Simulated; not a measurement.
# MgBr2

**What was measured.** A cell as deposited of trigonal MgBr2 (space group P-3m1), temperature not stated, from the Crystallography Open Database (1963), has a, c = 3.810, 6.260 Å and 26.23 Å³/atom.

Method: PBEsol, scalar-relativistic; no spin polarisation; PAW, 420 eV, 10×10×6 k-mesh, Gaussian smearing of 0.05 eV. The datasets are the program's generated set soft_2.

```
Mg Br
1.0
     3.81853    0.00000    0.00000
    -1.90926    3.30694    0.00000
     0.00000    0.00000    6.60083
Mg Br
1 2
Cartesian
  0.0000 0.0000 0.0000
  0.0000 2.2046 1.5034
  1.9093 1.1023 5.0974
```

The chain of runs began from a cell as deposited in COD, expanded in volume. Of that entry: the entry's cell lengths or inner coordinates differ somewhat from later room-temperature determinations.

The cell above was scaled in volume, and shape and atoms were relaxed at each volume within its symmetry. Energies are counted from the cell above.

The cell is relaxed to zero pressure at this level.

```json
{"V (Å³/atom)": "26.67", "ΔE (meV/atom)": "0.9", "P (GPa)": "0.34", "gap on the mesh (eV)": "4.36"}
{"V (Å³/atom)": "27.23", "ΔE (meV/atom)": "0.2", "P (GPa)": "0.17", "gap on the mesh (eV)": "4.42"}
{"V (Å³/atom)": "27.78", "ΔE (meV/atom)": "0.0", "P (GPa)": "0.00", "gap on the mesh (eV)": "4.42"}
{"V (Å³/atom)": "28.34", "ΔE (meV/atom)": "0.1", "P (GPa)": "-0.14", "gap on the mesh (eV)": "4.42"}
{"V (Å³/atom)": "28.90", "ΔE (meV/atom)": "0.5", "P (GPa)": "-0.19", "gap on the mesh (eV)": "4.43"}
```

Can a bulk modulus be trusted from these points?

No. The energies are smooth (scatter 0.00 meV/atom), but the fit's B0′ of 26.1 is out of the usual range: the curve is too flat or too lopsided over this range, as for soft or weakly bound crystals, and a third-order form can't fix it.

**Comparison.** The computed cell (3.819, 6.601 Å, 27.78 Å³/atom) differs from the database's by +5.9 % in volume, about +1.9 % in length. The axes miss by +0.2 %, +5.4 %. Without a dispersion term the weakly bound parts drift apart.

Kohn–Sham gaps of semilocal functionals lie under measured ones, often by a third or more. The structure is built of weakly bound layers, and this functional has no dispersion term, so their spacing and all that hangs on it (volume, the soft elastic constants, low modes, dielectric constants) are poorly given.

Wall times with 3 atoms in the input, where recorded: PBEsol single point, 14 s; PBEsol fixed-volume relaxation (4 runs), 19 to 23 s each. They ran on 4 threads of AMD EPYC (Zen 3). Launch command: `dft run input.yaml --threads 4 --pin off --max-ram 4096MiB --backend cpu --events-out ev --progress --plain --runs-dir out`. This isn't a like-for-like benchmark. The hosts were shared with other jobs. The program was a development build.
